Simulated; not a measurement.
# MgO2 (Pa-3): further runs, part 2 of 2

The steps go on from the part before.

## Step 3: Relaxation of cell and atoms, BLYP

Contents of input.yaml:

```yaml
crystal:
  lattice:
    - [4.82861247, 0.0, 0.0]
    - [0.0, 4.82861247, 0.0]
    - [0.0, 0.0, 4.82861247]
  atoms:
    - { symbol: Mg, position: [0.0, 0.0, 0.0] }
    - { symbol: Mg, position: [0.5, 0.0, 0.5] }
    - { symbol: Mg, position: [0.5, 0.5, 0.0] }
    - { symbol: Mg, position: [0.0, 0.5, 0.5] }
    - { symbol: O, position: [0.58942444, 0.91057556, 0.08942444] }
    - { symbol: O, position: [0.91057556, 0.08942444, 0.58942444] }
    - { symbol: O, position: [0.08942444, 0.58942444, 0.91057556] }
    - { symbol: O, position: [0.41057556, 0.41057556, 0.41057556] }
    - { symbol: O, position: [0.58942444, 0.58942444, 0.58942444] }
    - { symbol: O, position: [0.91057556, 0.41057556, 0.08942444] }
    - { symbol: O, position: [0.08942444, 0.91057556, 0.41057556] }
    - { symbol: O, position: [0.41057556, 0.08942444, 0.91057556] }
hamiltonian:
  xc: blyp
  pseudopotentials: { kind: paw }
kpoints:
  mp_grid: { grid: [6, 6, 6] }
scf:
  occupations: { method: fermi_dirac, width: 0.05 }
output:
  forces: true
  stress: true
relax:
  f_tol: 0.01
  max_steps: 40
  cell: { stress_tol: 0.05 }
```

Potentials or basis: built-in PAW.

Command:

```
$ dft run input.yaml --threads 4 --pin off --max-ram 11264MiB --backend cpu --events-out ev --progress --plain --runs-dir out
```

Standard output:

```text
Warning: RAYON_NUM_THREADS=4 ignored (pool sized by the plan → 4); use --threads N
Engine: dft, aarch64-unknown-linux-gnu
Pseudopotentials: kind: paw
Pseudopotential: Mg, paw, valence charge 10, recommended cutoff 420 eV (normal), Mg.paw
Pseudopotential: O, paw, valence charge 6, recommended cutoff 420 eV (normal), O.paw
Functional definition: BLYP
  parameter beta = 0.0042
  parameter a = 0.04918
  parameter b = 0.132
  parameter c = 0.2533
  parameter d = 0.349
  exchange = b88_x(beta = beta)
  correlation = lyp_c(a = a, b = b, c = c, d = d)
Crystal: 12 atoms, lattice volume = 112.582 Å³
Basis set: ecut = 420 eV, 2205 PW (Γ), exchange–correlation on 72×72×72 points (8 copies of the dense FFT grid, shifted against one another)
Bands: 56, of which v1, the nominal top of the filled ones, is band 44 counted from 1 (43 counted from 0)
Symmetry: 24 space group operations
Space group: Pa-3 (ITA 205), of the structure as read, at distance tolerance 4.8e-5 Å
k-points: 24 of 216
Non-local potential: Mg, projectors of the file, l = 0: 3, l = 1: 2, l = 2: 1
Non-local potential: O, projectors of the file, l = 0: 2, l = 1: 2, l = 2: 1
PAW form: soft (Blöchl's): semilocal exchange-correlation on the pseudo side does not see the compensation charge
PAW frozen core: Mg, regenerated for the run's functional, and the local potential with it (the file was generated under x = pbe(κ = 0.804, μ = 0.2195149727645171), c = pbe(β = 0.06672455060314922))
PAW frozen core: O, regenerated for the run's functional, and the local potential with it (the file was generated under x = pbe(κ = 0.804, μ = 0.2195149727645171), c = pbe(β = 0.06672455060314922))
PAW one-centre angular grid: Mg, 110 points (default); XC on 64 Gauss nodes
PAW one-centre angular grid: O, 110 points (default); XC on 64 Gauss nodes
Initial density: superposition of atomic densities (neutral atoms: chi_scale 0, normalization atom), corrected by the library's trained network
Initial wavefunctions: pseudopotential atomic-orbital guess
Functional: x = b88, c = lyp
SCF iter   1: F=—  HF=-12263.852972 eV  |F-HF|=—  |Δ(HF+E_count)|=         —  Δρ=1.29e-2  dr2=8.41e-2  ethr=1.77e-3  ⟨swp⟩=6.0  Hψ=5464  notcnv=0  defer=9
preconditioner: auto → Resta (q_TF=auto, 2.619 Å⁻¹)  ε∞=3.7  [insulator: Δε(μ)=4.109 eV  Ē_g=16.019 eV  σ=0.050 eV  W_gap=1.00  n_scr=32 (ndim 8)  ℏωp=26.2 eV  f_vac=0.000  D(μ)=0.00/eV (n_scr^D=0)  ε∞_Penn≈3.7]
SCF iter   2: F=—  HF=-12263.829239 eV  |F-HF|=—  |Δ(HF+E_count)|=   2.37e-2  Δρ=3.84e-3  dr2=6.06e-3  ethr=9.55e-5  ⟨swp⟩=2.0  Hψ=2060  notcnv=0  defer=189
SCF iter   3: F=—  HF=-12263.829876 eV  |F-HF|=—  |Δ(HF+E_count)|=   6.37e-4  Δρ=8.57e-4  dr2=3.29e-4  ethr=6.89e-6  ⟨swp⟩=2.0  Hψ=1922  notcnv=0  defer=189
SCF iter   4: F=—  HF=-12263.830402 eV  |F-HF|=—  |Δ(HF+E_count)|=   5.25e-4  Δρ=8.95e-5  dr2=5.36e-6  ethr=3.74e-7  ⟨swp⟩=2.0  Hψ=1821  notcnv=0  defer=189
SCF iter   5: F=—  HF=-12263.830158 eV  |F-HF|=—  |Δ(HF+E_count)|=   2.44e-4  Δρ=2.49e-5  dr2=4.31e-7  ethr=6.09e-9  ⟨swp⟩=2.0  Hψ=2211  notcnv=0  defer=189
SCF iter   6: F=-12263.830158 eV  HF=-12263.830158 eV  |F-HF|=6.46e-9  |Δ(HF+E_count)|=   5.63e-7  Δρ=5.83e-6  dr2=1.54e-8  ethr=1.14e-10  ⟨swp⟩=4.0  Hψ=4266  notcnv=0
SCF 1 converged in 6 iterations: F = -12263.830158 eV  dr2 = 1.54e-8
[... 100 lines left out ...]
Harris-Foulkes:  -12264.012904 eV  (|F-HF|=0.00e0)
Internal energy: -12264.012904 eV  (E = F + TS)
E sigma→0 (E₀):  -12264.012904 eV
Fermi energy:    8.395481 eV
--- Per-component energies (eV) ---
  E_band       = -1357.316538
  E_kinetic    = 1705.579543
  E_local      = -8204.073037  (includes V_loc(G=0)·N_el)
  E_nonlocal   = 757.823074
  E_hartree    = 2837.758446
  E_xc         = -700.230368
  E_vxc        = -892.933116  (∫ρ·V_xc dr)
  E_paw        = -2469.103958  (= ΣΔE_a)
  E_vpaw       = -399.249628  (= ΣTr[D̂ρ^β])
  E_aug_tail   = 0.019734  (compensation charges beyond the density's cutoff)
  E_ewald      = -6191.817336
  E_core_change = 0.030996  (= ΣΔE_core)
  E_smearing   = -0.000000  (= −TS)
  E_closure    = -0.000000  (closes the sum)
  Σ components = -12264.012904   (vs F -12264.012904, Δ=0.00e0)
--- Forces (eV/Å), atoms counted from 1 ---
  atom   1  Mg    -0.00000000     0.00000000     0.00000000
  atom   2  Mg    -0.00000000     0.00000000     0.00000000
  atom   3  Mg     0.00000000     0.00000000     0.00000000
  atom   4  Mg    -0.00000000    -0.00000000     0.00000000
  atom   5  O     -0.00008257     0.00008257    -0.00008257
  atom   6  O      0.00008257    -0.00008257    -0.00008257
  atom   7  O     -0.00008257    -0.00008257     0.00008257
  atom   8  O      0.00008257     0.00008257     0.00008257
  atom   9  O     -0.00008257    -0.00008257    -0.00008257
  atom  10  O      0.00008257     0.00008257    -0.00008257
  atom  11  O     -0.00008257     0.00008257     0.00008257
  atom  12  O      0.00008257    -0.00008257     0.00008257
  max |Σ_I F_I| component: 3.74e-18 eV/Å
--- Stress (GPa, compression-positive) ---
        0.022781       0.000000       0.000000
        0.000000       0.022781      -0.000000
        0.000000      -0.000000       0.022781
  P = ⅓ Tr σ = 0.0228 GPa (0.228 kbar)
--- Relaxed structure (6 steps of the walk, 6 accepted, 2 SCFs on fresh bases) ---
  F+E_penalty+E_count = -12264.01290423 eV   max|allowed force component| = 8.257e-5 eV/Å   (the final SCF, on the basis selected at the relaxed cell)
  cell:  # Å, volume = 119.5502 Å³
    - [4.9262532378380115, -8.004646331359449e-34, 9.62964972193618e-35]
    - [-8.004646331359449e-34, 4.9262532378380115, -6.681911775230489e-52]
    - [3.5308715647099323e-34, 0.0, 4.9262532378380115]
  atoms:
    - { symbol: Mg, position: [2.8067125370428436e-21, 3.5083906713014006e-22, -9.355708456807768e-22] }
    - { symbol: Mg, position: [0.5, 3.5083906713019136e-22, 0.5] }
    - { symbol: Mg, position: [0.5, 0.5, -9.355708456808306e-22] }
    - { symbol: Mg, position: [2.806712537042525e-21, 0.5, 0.5] }
    - { symbol: O, position: [0.5893336712413558, 0.9106663287586442, 0.08933367124135576] }
    - { symbol: O, position: [0.9106663287586442, 0.08933367124135576, 0.5893336712413558] }
    - { symbol: O, position: [0.08933367124135576, 0.5893336712413558, 0.9106663287586442] }
    - { symbol: O, position: [0.4106663287586443, 0.4106663287586443, 0.4106663287586443] }
    - { symbol: O, position: [0.5893336712413558, 0.5893336712413558, 0.5893336712413558] }
    - { symbol: O, position: [0.9106663287586442, 0.4106663287586443, 0.08933367124135576] }
    - { symbol: O, position: [0.08933367124135576, 0.9106663287586442, 0.4106663287586443] }
    - { symbol: O, position: [0.4106663287586443, 0.08933367124135576, 0.9106663287586442] }
```

It took 15 s on 4 threads of Arm Neoverse V2, shared host; peak memory 0.51 GiB.

Results:

* Free energy: -12264.0129 eV
* Relaxed volume: 9.96 Å³/atom
* Relaxed cell: a = 4.926 Å, b = 4.926 Å, c = 4.926 Å, α = 90.00°, β = 90.00°, γ = 90.00°
* Space group after relaxing (to 0.05 Å): Pa-3 (No. 205)
* Energy gained by relaxing: 15.2 meV/atom
* Ionic steps: 8
* Pressure after relaxing: 0.0 GPa
* Band gap on the k mesh: 3.76 eV

Step by step:
```
step  energy change (eV)  largest force (eV/Å)  volume (Å³)
   1              0.0000                0.3262       112.58
   2             -0.1052                0.1806       115.61
   3             -0.1309                0.0152       118.69
   4             -0.1299                0.0014       118.88
   5             -0.1824                0.0026       118.88
   6             -0.1802                0.0009       119.49
   7             -0.1798                0.0002       119.55
   8             -0.1827                0.0001       119.55
```

Final structure:
```
Mg O
1.0
     4.92625    0.00000    0.00000
     0.00000    4.92625    0.00000
     0.00000    0.00000    4.92625
Mg O
4 8
Direct
  0.00000 0.00000 0.00000
  0.50000 0.00000 0.50000
  0.50000 0.50000 0.00000
  0.00000 0.50000 0.50000
  0.58933 0.91067 0.08933
  0.91067 0.08933 0.58933
  0.08933 0.58933 0.91067
  0.41067 0.41067 0.41067
  0.58933 0.58933 0.58933
  0.91067 0.41067 0.08933
  0.08933 0.91067 0.41067
  0.41067 0.08933 0.91067
```

Caveat: the plane-wave basis is chosen anew once the cell has moved, so the energies of steps on either side of that aren't comparable; the pressure holds a Pulay correction of +1.0 GPa for the finite cutoff; the PAW data sets come from PBE, with cores solved anew for the run's functional, which leaves a small shift of forces and pressure. A k mesh can miss the band edges.

## Step 4: Single point, PBE

input.yaml: that of step 3 with these lines changed.

```diff
@@ -19,3 +19,3 @@
 hamiltonian:
-  xc: blyp
+  xc: pbe
   pseudopotentials: { kind: paw }
@@ -24,3 +24,3 @@
 scf:
-  occupations: { method: fermi_dirac, width: 0.05 }
+  occupations: { method: gaussian, width: 0.012 }
 output:
@@ -28,5 +28,2 @@
   stress: true
-relax:
-  f_tol: 0.01
-  max_steps: 40
-  cell: { stress_tol: 0.05 }
+  eigenvalues: true
```

Potentials or basis: built-in PAW.

Command:

```
$ dft run input.yaml --threads 4 --pin off --max-ram 11264MiB --backend cpu --events-out ev --progress --plain --runs-dir out
```

Standard output:

```text
Warning: RAYON_NUM_THREADS=4 ignored (pool sized by the plan → 4); use --threads N
[... 4 set-up lines as earlier in the session ...]
Functional definition: PBE
  parameter kappa = 0.804
  parameter beta = 0.06672455060314922
  exchange = pbe_x(kappa = kappa, mu = beta*pi^2/3)
  correlation = pbe_c(beta = beta)
Crystal: 12 atoms, lattice volume = 112.582 Å³
[... 54 lines left out ...]
  atom  10  O      0.04691908     0.04691908    -0.04691908
  atom  11  O     -0.04691908     0.04691908     0.04691908
  atom  12  O      0.04691908    -0.04691908     0.04691908
  max |Σ_I F_I| component: 4.86e-17 eV/Å
--- Stress (GPa, compression-positive) ---
        5.577553       0.000000       0.000000
        0.000000       5.577553       0.000000
        0.000000       0.000000       5.577553
  P = ⅓ Tr σ = 5.5776 GPa (55.776 kbar)
--- Band table (eV; the first three rows and the last of 24) ---
  k-point 0: bands = ["-65.6254", "-65.6237", "-65.6237", "-65.6237", "-32.3981", "-32.3981", "-32.3981", "-32.3902", "-32.3855", "-32.3855", "-32.3855", "-32.3833", "-32.3833", "-32.3770", "-32.3770", "-32.3770", "-14.0465", "-13.2400", "-13.2400", "-13.2400", "-7.6678", "-7.6678", "-7.6678", "-7.2463", "1.1956", "1.5614", "1.5614", "1.5614", "1.9340", "1.9340", "1.9340", "2.8394", "2.8394", "3.8430", "3.8430", "3.8430", "5.1299", "5.1299", "5.1299", "6.5760", "6.5760", "6.5760", "7.0642", "7.0642", "11.6605", "11.6705", "11.6705", "11.6705", "13.6507", "18.0781", "18.0781"]
  k-point 1: bands = ["-65.6253", "-65.6238", "-65.6237", "-65.6237", "-32.3973", "-32.3973", "-32.3969", "-32.3900", "-32.3863", "-32.3856", "-32.3849", "-32.3840", "-32.3831", "-32.3786", "-32.3776", "-32.3776", "-13.9932", "-13.2943", "-13.2337", "-13.2336", "-7.6680", "-7.6664", "-7.6494", "-7.2854", "1.0580", "1.1996", "1.4204", "1.4998", "2.0832", "2.0904", "2.3818", "2.7006", "2.9199", "3.6541", "3.6962", "3.8452", "5.2820", "5.3549", "5.3860", "6.5521", "6.5672", "6.6526", "6.9744", "7.0564", "11.4249", "11.5596", "11.6292", "11.6381", "14.0777", "17.8088", "18.0238"]
  k-point 2: bands = ["-65.6250", "-65.6241", "-65.6237", "-65.6237", "-32.3950", "-32.3949", "-32.3933", "-32.3903", "-32.3886", "-32.3860", "-32.3856", "-32.3836", "-32.3825", "-32.3823", "-32.3792", "-32.3790", "-13.8469", "-13.4428", "-13.2209", "-13.2207", "-7.6672", "-7.6644", "-7.5924", "-7.3834", "0.8422", "0.8687", "1.2769", "1.3708", "2.2777", "2.3990", "2.4862", "2.8922", "3.0685", "3.3686", "3.4037", "3.7824", "5.6846", "5.8043", "5.8443", "6.4734", "6.4948", "6.6820", "6.8092", "7.0234", "11.1284", "11.3105", "11.5546", "11.5809", "14.9530", "16.9515", "17.8709"]
  k-point 23: bands = ["-65.6241", "-65.6241", "-65.6241", "-65.6241", "-32.4017", "-32.4017", "-32.4017", "-32.4017", "-32.3807", "-32.3807", "-32.3807", "-32.3807", "-32.3789", "-32.3789", "-32.3789", "-32.3789", "-13.3754", "-13.3754", "-13.3754", "-13.3754", "-7.7177", "-7.7177", "-7.7177", "-7.7177", "1.5626", "1.5626", "1.5626", "1.5626", "1.6841", "1.6841", "1.6841", "1.6841", "3.7736", "3.7736", "3.7736", "3.7736", "6.3384", "6.3384", "6.3384", "6.3384", "6.5096", "6.5096", "6.5096", "6.5096", "11.6006", "11.6006", "11.6006", "11.6006", "16.6219", "16.6219", "16.6219"]
```

Run time: 2.2 s. Hardware: 4 threads of Arm Neoverse V2, shared host; peak memory 0.48 GiB.

Results:

- Free energy: -12235.0019 eV
- Pressure: 5.6 GPa
- Largest force: 0.081 eV/Å
- Band gap on the k mesh: 3.98 eV, indirect (least direct gap 4.11 eV)

Forces in eV/Å, atoms in the order of the input:
```
Mg   0.000  0.000  0.000
Mg   0.000  0.000  0.000
Mg   0.000  0.000  0.000
Mg   0.000  0.000  0.000
O   -0.047  0.047 -0.047
O    0.047 -0.047 -0.047
O   -0.047 -0.047  0.047
O    0.047  0.047  0.047
O   -0.047 -0.047 -0.047
O    0.047  0.047 -0.047
O   -0.047  0.047  0.047
O    0.047 -0.047  0.047
```

Caveat: the pressure holds a Pulay correction of +0.9 GPa for the finite cutoff.

## Step 5: Relaxation of cell and atoms, revPBE+D4

input.yaml: that of step 4 with these lines changed.

```diff
@@ -19,4 +19,5 @@
 hamiltonian:
-  xc: pbe
+  xc: revpbe
   pseudopotentials: { kind: paw }
+  dispersion: d4
 kpoints:
@@ -24,3 +25,3 @@
 scf:
-  occupations: { method: gaussian, width: 0.012 }
+  occupations: { method: fermi_dirac, width: 0.05 }
 output:
@@ -28,2 +29,5 @@
   stress: true
-  eigenvalues: true
+relax:
+  f_tol: 0.01
+  max_steps: 40
+  cell: { stress_tol: 0.05 }
```

Command:

```
$ dft run input.yaml --threads 4 --pin off --max-ram 11264MiB --backend cpu --events-out ev --progress --plain --runs-dir out
```

Wall time 15 s (4 threads of Arm Neoverse V2, shared host); peak memory 0.5 GiB.

Results (log left out):

| Quantity | Value |
| --- | --- |
| Free energy | -12256.5553 eV |
| Relaxed volume | 9.64 Å³/atom |
| Relaxed cell | a = 4.872 Å, b = 4.872 Å, c = 4.872 Å, α = 90.00°, β = 90.00°, γ = 90.00° |
| Space group after relaxing (to 0.05 Å) | Pa-3 (No. 205) |
| Energy gained by relaxing | 3.0 meV/atom |
| Ionic steps | 7 |
| Pressure after relaxing | 0.0 GPa |
| Band gap on the k mesh | 3.93 eV |

The path:
| step | energy change (eV) | largest force (eV/Å) | volume (Å³) |
| --- | --- | --- | --- |
| 1 | 0.0000 | 0.0949 | 112.58 |
| 2 | -0.0172 | 0.0491 | 113.90 |
| 3 | -0.0194 | 0.0002 | 115.40 |
| 4 | -0.0192 | 0.0086 | 115.45 |
| 5 | -0.0350 | 0.0092 | 115.45 |
| 6 | -0.0343 | 0.0017 | 115.64 |
| 7 | -0.0354 | 0.0017 | 115.64 |

Final structure:
```
Mg O
1.0
     4.87197    0.00000    0.00000
     0.00000    4.87197    0.00000
     0.00000    0.00000    4.87197
Mg O
4 8
Cartesian
  0.0000 0.0000 0.0000
  2.4360 0.0000 2.4360
  2.4360 2.4360 0.0000
  0.0000 2.4360 2.4360
  2.8706 4.4373 0.4347
  4.4373 0.4347 2.8706
  0.4347 2.8706 4.4373
  2.0013 2.0013 2.0013
  2.8706 2.8706 2.8706
  4.4373 2.0013 0.4347
  0.4347 4.4373 2.0013
  2.0013 0.4347 4.4373
```

Caveat: the plane-wave basis is chosen anew once the cell has moved, so the energies of steps on either side of that aren't comparable; the pressure holds a Pulay correction of +0.8 GPa for the finite cutoff; the PAW data sets come from PBE, with cores solved anew for the run's functional, which leaves a small shift of forces and pressure. A k mesh can miss the band edges.

## Step 6: Relaxation of cell and atoms, PBEsol+D4

input.yaml: that of step 5 with these lines changed.

```diff
@@ -19,3 +19,3 @@
 hamiltonian:
-  xc: revpbe
+  xc: pbesol
   pseudopotentials: { kind: paw }
```

Potentials or basis: built-in PAW.

Command:

```
$ dft run input.yaml --threads 4 --pin off --max-ram 11264MiB --backend cpu --events-out ev --progress --plain --runs-dir out
```

Wall time 20 s (4 threads of Arm Neoverse N1, shared host); peak memory 0.5 GiB.

The run converged. Its results:

```yaml
Free_energy: -12136.4858 eV
Relaxed_volume: 9.36 Å³/atom
Relaxed_cell: a = 4.825 Å, b = 4.825 Å, c = 4.825 Å, α = 90.00°, β = 90.00°, γ = 90.00°
Space_group_after_relaxing_to_0.05_Å: Pa-3 (No. 205)
Energy_gained_by_relaxing: 0.9 meV/atom
Ionic_steps: 5
Pressure_after_relaxing: 0.0 GPa
Band_gap_on_the_k_mesh: 4.00 eV
```

Step by step:
```tsv
step	energy change (eV)	largest force (eV/Å)	volume (Å³)
1	0.0000	0.3412	112.58
2	-0.0082	0.1907	112.43
3	-0.0123	0.0074	112.28
4	-0.0120	0.0003	112.32
5	-0.0108	0.0003	112.32
```

Final structure:
```cif
data_structure
_symmetry_space_group_name_H-M 'P 1'
_symmetry_Int_Tables_number 1
_cell_length_a 4.8249
_cell_length_b 4.8249
_cell_length_c 4.8249
_cell_angle_alpha 90.000
_cell_angle_beta 90.000
_cell_angle_gamma 90.000
_cell_volume 112.32
loop_
_atom_site_label
_atom_site_type_symbol
_atom_site_fract_x
_atom_site_fract_y
_atom_site_fract_z
_atom_site_occupancy
Mg1 Mg 0.00000 0.00000 0.00000 1
Mg2 Mg 0.50000 0.00000 0.50000 1
Mg3 Mg 0.50000 0.50000 0.00000 1
Mg4 Mg 0.00000 0.50000 0.50000 1
O1 O 0.58858 0.91142 0.08858 1
O2 O 0.91142 0.08858 0.58858 1
O3 O 0.08858 0.58858 0.91142 1
O4 O 0.41142 0.41142 0.41142 1
O5 O 0.58858 0.58858 0.58858 1
O6 O 0.91142 0.41142 0.08858 1
O7 O 0.08858 0.91142 0.41142 1
O8 O 0.41142 0.08858 0.91142 1
```

Caveat: the plane-wave basis is chosen anew once the cell has moved, so the energies of steps on either side of that aren't comparable; the pressure holds a Pulay correction of +0.9 GPa for the finite cutoff; the PAW data sets come from PBE, with cores solved anew for the run's functional, which leaves a small shift of forces and pressure.

## Step 7: Overview

| task | level | cell | smearing | gap on the mesh (eV) | pressure (GPa) | relaxed volume (Å³/atom) |
| --- | --- | --- | --- | --- | --- | --- |
| relaxation of cell and atoms | BLYP+D3(BJ) | relaxed | fermi-dirac 0.05 eV | 3.93 | 0.0 | 9.48 |
| relaxation of cell and atoms | BLYP | relaxed | fermi-dirac 0.05 eV | 3.76 | 0.0 | 9.96 |
| single point | PBE | as given | gaussian 0.012 eV | 3.98 | 5.6 | - |
| relaxation of cell and atoms | revPBE+D4 | relaxed | fermi-dirac 0.05 eV | 3.93 | 0.0 | 9.64 |
| relaxation of cell and atoms | PBEsol+D4 | relaxed | fermi-dirac 0.05 eV | 4.00 | 0.0 | 9.36 |

Alike in all rows: potentials or basis built-in PAW; no spin polarisation; k mesh 6 × 6 × 6; cutoff (eV) 420.

Caveats: the plane-wave basis is chosen anew once the cell has moved, so the energies of steps on either side of that aren't comparable (some runs); the PAW data sets come from PBE, with cores solved anew for the run's functional, which leaves a small shift of forces and pressure (some runs).

Absolute energies hang on the potentials; compare differences alone.
